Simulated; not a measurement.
## Rb4CdBr6: Br-79 NMR of the central transition

Cell: a computed structure from the Materials Project (it need not be an observed phase), atoms as given.

Space group R-3c:H (No. 167); a = 13.1131, c = 16.3445 Å, γ = 120.00°.

| site | Wyckoff | site symmetry | x | y | z |
| --- | --- | --- | --- | --- | --- |
| Rb1 | 18e | .2 | 0.9554 | 0.6667 | 0.4167 |
| Rb7 | 6a | 32 | 0.0000 | 0.0000 | 0.7500 |
| Cd | 6b | -3. | 0.0000 | 0.0000 | 0.5000 |
| Br | 36f | 1 | 0.0301 | 0.1889 | 0.4002 |

One atom of each set is listed; the run and its k-mesh use a cell of 22 atoms with edges of 9.33, 9.33, 9.33 Å.

The numbers come from a DFT calculation (r2SCAN, plane waves and PAW, scalar-relativistic, 500 eV cutoff, Γ-centred 3×3×3 k-points, Fermi–Dirac smearing 0.02 eV).

Br-79 has I = 3/2 and Q = 308.7 mb (Pyykkö 2018); at 21.1 T its Larmor frequency is ν₀ = 225.9 MHz. Only the quadrupole interaction is simulated: positions count from each site's isotropic chemical shift, and shift anisotropy, dipolar and J coupling are left out.

Simulated pattern of one Br site (static powder, Gaussian broadening 400 kHz):

offset (kHz), height and a bar:
```
  -5091.0          0 
  -4884.7          4 #
  -4678.5         22 #######
  -4472.2         48 ##############
  -4265.9         61 ##################
  -4059.7         67 ####################
  -3853.4         74 ######################
  -3647.1         85 ##########################
  -3440.9        100 ##############################
  -3234.6         99 ##############################
  -3028.3         84 #########################
  -2822.1         72 #####################
  -2615.8         65 ###################
  -2409.6         61 ##################
  -2203.3         57 #################
  -1997.0         55 ################
  -1790.8         53 ################
  -1584.5         52 ###############
  -1378.2         51 ###############
  -1172.0         50 ###############
   -965.7         49 ###############
   -759.4         49 ###############
   -553.2         49 ###############
   -346.9         48 ##############
   -140.6         47 ##############
     65.6         42 #############
    271.9         39 ############
    478.1         40 ############
    684.4         42 #############
    890.7         45 #############
   1096.9         48 ##############
   1303.2         53 ################
   1509.5         61 ##################
   1715.7         76 #######################
   1922.0         94 ############################
   2128.3         88 ##########################
   2334.5         59 ##################
   2540.8         25 #######
   2747.1          5 #
   2953.3          0
```

Problem. Which |C_Q| and η does the pattern imply?

Solution. The pattern spans 7113 kHz before broadening and its centre of gravity is at -1205 kHz, which fixes P_Q; the places of the horns and steps fix η. That gives P_Q = 104 MHz, |C_Q| = 104 MHz and η = 0.16. The sign of C_Q can't be read from the pattern.

At Br V_zz points along its bond to Cd (within 3°).

With ν_Q/ν₀ up to 0.23, terms beyond second order are no longer negligible.

Without spin–orbit coupling (the program notes it for Cd) the gradients can shift by some per cent, and by up to a factor of two, as the program warns.

Hardware: 1 thread of Intel Xeon 6975P-C (Granite Rapids) (x86_64; 16 cores open to the job, memory cap 2.5 GiB, no GPU), a shared host with a load of 0.5 a core. Wall time 69 s, CPU time 68 s, peak memory 2.2 GiB.
